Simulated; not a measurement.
Input of a run:

input.yaml

```yaml
crystal:
  lattice:
    - [11.2, 0.0, 0.0]
    - [0.0, 3.987, 0.0]
    - [0.0, 0.0, 4.334]
  atoms:
    - { symbol: Sn, position: [0.8806, 0.75, 0.8802] }
    - { symbol: Sn, position: [0.6194, 0.25, 0.3802] }
    - { symbol: Sn, position: [0.3806, 0.75, 0.6198] }
    - { symbol: Sn, position: [0.1194, 0.25, 0.1198] }
    - { symbol: S, position: [0.1492, 0.75, 0.5207] }
    - { symbol: S, position: [0.3508, 0.25, 0.0207] }
    - { symbol: S, position: [0.6492, 0.75, 0.9793] }
    - { symbol: S, position: [0.8508, 0.25, 0.4793] }
hamiltonian:
  xc: lda
  pseudopotentials: { kind: paw }
kpoints:
  mp_grid: { grid: [3, 7, 6] }
scf:
  occupations: { method: fermi_dirac, width: 0.05 }
output:
  forces: true
  stress: true
relax:
  f_tol: 0.01
  max_steps: 40
  cell: { stress_tol: 0.05 }
```

Potentials or basis: built-in PAW.

The run is started by

```console
$ dft run input.yaml --threads 4 --pin off --max-ram 11264MiB --backend cpu --events-out ev --progress --plain --runs-dir out
```

Q: What does it give for the relaxed volume?

A: 22.73 Å³/atom.

Q: Estimate the relaxed cell.

A: a = 10.992 Å, b = 3.954 Å, c = 4.183 Å, α = 90.00°, β = 90.00°, γ = 90.00°.

The path:
```
step  energy change (eV)  largest force (eV/Å)  volume (Å³)
   1              0.0000                0.0674       193.53
   2             -0.0841                0.0243       184.45
   3             -0.0874                0.0899       181.74
   4             -0.0907                0.0129       181.87
   5             -0.0910                0.0132       181.85
   6             -0.0910                0.0127       181.87
   7             -0.0912                0.0017       181.83
   8             -0.0891                0.0020       181.83
```

Caveat: the plane-wave basis is chosen anew once the cell has moved, so the energies of steps on either side of that aren't comparable; the PAW data sets come from PBE, with cores solved anew for the run's functional, which leaves a small shift of forces and pressure. LDA usually gives volumes a few per cent too small.

Timing: the LDA cell relaxation behind this (8 atoms in its input) needed 46 s of wall time on 4 threads of Intel Xeon at 2.7 GHz, with a peak memory of 0.69 GiB. The host was shared with other jobs. The program was a development build.
